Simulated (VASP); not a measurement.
# YN, self-consistent run: which settings are enough?

YN, Fm-3m (no. 225), 2 atoms in the cell. R2SCAN; PAW potentials Y_sv, N (PBE set). VASP 6.6.1.

Wanted: energy within 0.2 meV/atom; levels at the zone centre within 0.003 eV.

What the run is for: comparing ways to start.

Levels at the zone centre: counted from the valence top at that point.

POSCAR:
```
YN
1.0
    0.0000000000      2.4385000000      2.4385000000
    2.4385000000      0.0000000000      2.4385000000
    2.4385000000      2.4385000000      0.0000000000
Y N
1 1
Direct
    0.0000000000      0.0000000000      0.0000000000
    0.5000000000      0.5000000000      0.5000000000
```

## How the run starts

| How the run starts | Energy less reference (meV/atom) | Levels at the zone centre, largest deviation (eV) | Time (s) |
|---|---|---|---|
| from scratch: 20 SCF iterations | 0.00 | 0.0000 | 80 |
| PBE orbitals (WAVECAR): 13 + 9 SCF iterations (time of both runs) | 0.00 | 0.0003 | 62 |
| PBE density (CHGCAR): 13 + 19 SCF iterations (time of both runs) | 0.00 | 0.0001 | 91 |
| loose PBE orbitals: 10 + 9 SCF iterations (time of both runs) | 0.00 | 0.0009 | 54 |

Chosen: loose PBE orbitals: 10 + 9 SCF iterations (time of both runs), the fastest of those that stay within half of the tolerance.

## All choices together

| Input | Energy less reference (meV/atom) | Levels at the zone centre, largest deviation (eV) | Time (s) |
|---|---|---|---|
| chosen settings | 0.00 | 0.0009 | 54 |
| reference settings throughout | 0.00 | 0.0000 | 80 |

The tolerance is met.

Values of the reference run: Levels at the zone centre: 0, 0, 3.59 eV from the valence top at Gamma.

## The input

INCAR.step1:
```
ALGO = Normal ; EDIFF = 0.001
EFERMI = MIDGAP ; ENCUT = 580
GGA = PE ; GGA_COMPAT = False
ISIF = 2 ; ISMEAR = 0
LASPH = True ; LCHARG = True
LREAL = False ; LWAVE = True
NELM = 120 ; PREC = Accurate
SIGMA = 0.03
```

INCAR.step2:
```
ALGO = Normal ; EDIFF = 1E-6
EFERMI = MIDGAP ; ENCUT = 580
GGA_COMPAT = False ; ISIF = 2
ISMEAR = 0 ; ISTART = 1
LASPH = True ; LCHARG = False
LMIXTAU = True ; LREAL = False
LWAVE = False ; METAGGA = R2SCAN
NELM = 120 ; PREC = Accurate
SIGMA = 0.03
```

KPOINTS:
```
k-points
0
Gamma
  8 8 8
```

Commands (each step's output is kept before the next begins):
```
cat potpaw_PBE.64/Y_sv/POTCAR potpaw_PBE.64/N/POTCAR > POTCAR
cp INCAR.step1 INCAR
mpirun -np 1 vasp_std > vasp.out
cp INCAR.step2 INCAR
mpirun -np 1 vasp_std > vasp.out
```

The chosen input took VASP 6.6.1 54 s on 1 core (AMD EPYC 7R13 (Zen 3)), a shared host.
